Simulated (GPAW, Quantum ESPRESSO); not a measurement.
Given: the input of a run of GPAW 26.7.0 (ASE script) on BiBrO. 

File run.py:

```python
from ase import Atoms
from ase.dft.bandgap import bandgap
from ase.io import write
from ase.units import Bohr, GPa
from gpaw import GPAW, PW, setup_paths
from gpaw.elf import elf_from_dft_calculation

setup_paths.insert(0, '.')

atoms = Atoms(['Bi', 'Bi', 'Br', 'Br', 'O', 'O'],
              cell=[[3.916, 0.0, 0.0],
                    [0.0, 3.916, 0.0],
                    [0.0, 0.0, 8.077]],
              scaled_positions=[[0.5, 0.0, 0.846],
                                [0.0, 0.5, 0.154],
                                [0.5, 0.0, 0.347],
                                [0.0, 0.5, 0.653],
                                [0.5, 0.5, 0.0],
                                [0.0, 0.0, 0.0]],
              pbc=True)

calc = GPAW(mode=PW(800),
            xc='PBEsol',
            kpts={'size': (7, 7, 4), 'gamma': True},
            occupations={'name': 'fermi-dirac', 'width': 0.05},
            nbands=45,
            convergence={'density': 1e-05, 'energy': 1e-05},
            maxiter=150,
            txt='gpaw.txt')
atoms.calc = calc
energy = atoms.get_potential_energy()
forces = atoms.get_forces()
stress = atoms.get_stress()
calc.write('gs.gpw')
write('result.traj', atoms)
print(f'Energy: {energy:.6f} eV')
print('Forces (eV/A):')
print(forces.round(4))
print('Stress (GPa):', (stress / GPa).round(3))
print('Fermi level:', round(calc.get_fermi_level(), 4), 'eV')
print(f'Gap: {bandgap(calc)[0]:.4f} eV, direct: {bandgap(calc, direct=True)[0]:.4f} eV')

# fields on the real-space grid
write('density.cube', atoms, data=calc.get_pseudo_density() * Bohr**3)
write('potential.cube', atoms, data=calc.get_electrostatic_potential())
write('elf.cube', atoms, data=elf_from_dft_calculation(calc).data)
```

Potentials or basis: PAW data sets generated in the run's folder for this functional, pw.

The run is started by

```console
$ gpaw-setup -f PBEsol Bi Br O
$ OMP_NUM_THREADS=1 python run.py
```

Task: Set up the same calculation for Quantum ESPRESSO 7.5. Potentials or basis there: PseudoDojo 0.4.1 SR PBEsol standard, cutoff 1143 eV.

Result: As run (cutoffs and basis follow the program's own potentials, and thresholds, step limits or extra output files can differ):

File pw.in:

```
&CONTROL
  calculation = 'scf'
  prefix = 'pwscf'
  outdir = './tmp'
  pseudo_dir = './pseudo'
  tprnfor = .true.
  tstress = .true.
  disk_io = 'low'
/
&SYSTEM
  ibrav = 0
  celldm(1) = 8
  nat = 6
  ntyp = 3
  ecutwfc = 84
  nbnd = 38
  occupations = 'smearing'
  smearing = 'fd'
  degauss = 0.00367493
/
&ELECTRONS
  conv_thr = 1.2d-09
  electron_maxstep = 120
  mixing_beta = 0.5
/
ATOMIC_SPECIES
Bi   208.9804 Bi.upf
Br    79.9040 Br.upf
O     15.9990 O.upf
CELL_PARAMETERS alat
  0.9250209380043   0.0000000000000   0.0000000000000
  0.0000000000000   0.9250209380043   0.0000000000000
  0.0000000000000   0.0000000000000   1.9079147385753
ATOMIC_POSITIONS crystal
Bi     0.5000000000    0.0000000000    0.8460000000
Bi     0.0000000000    0.5000000000    0.1540000000
Br     0.5000000000    0.0000000000    0.3470000000
Br     0.0000000000    0.5000000000    0.6530000000
O      0.5000000000    0.5000000000    0.0000000000
O      0.0000000000    0.0000000000    0.0000000000
K_POINTS automatic
7 7 4 0 0 0
```

File pp_density.in:

```
&INPUTPP
  prefix = 'pwscf'
  outdir = './tmp'
  filplot = 'density.dat'
  plot_num = 0
/
&PLOT
  nfile = 1
  filepp(1) = 'density.dat'
  iflag = 3
  output_format = 6
  fileout = 'density.cube'
/
```

File pp_potential.in:

```
&INPUTPP
  prefix = 'pwscf'
  outdir = './tmp'
  filplot = 'potential.dat'
  plot_num = 11
/
&PLOT
  nfile = 1
  filepp(1) = 'potential.dat'
  iflag = 3
  output_format = 6
  fileout = 'potential.cube'
/
```

Contents of pp_elf.in:

```
&INPUTPP
  prefix = 'pwscf'
  outdir = './tmp'
  filplot = 'elf.dat'
  plot_num = 8
/
&PLOT
  nfile = 1
  filepp(1) = 'elf.dat'
  iflag = 3
  output_format = 6
  fileout = 'elf.cube'
/
```

Potentials or basis: PseudoDojo 0.4.1 SR PBEsol standard.

Launch:

```console
$ OMP_NUM_THREADS=1 mpirun -n 2 pw.x -nk 2 -in pw.in > pw.out
$ OMP_NUM_THREADS=1 mpirun -n 1 pp.x -in pp_density.in > pp_density.out
$ OMP_NUM_THREADS=1 mpirun -n 1 pp.x -in pp_potential.in > pp_potential.out
$ OMP_NUM_THREADS=1 mpirun -n 1 pp.x -in pp_elf.in > pp_elf.out
```

Both were run:

|  | GPAW | Quantum ESPRESSO |
| --- | --- | --- |
| Pressure | -0.2 GPa | 0.4 GPa |

Pressure is positive in compression.

Wall-clock times with 6 atoms in the input: PBEsol single point in Quantum ESPRESSO, 2.2 min on 2 MPI ranks of Arm Neoverse V1. Time covers all that its run computed. The hosts were shared with other jobs, which can slow a run.
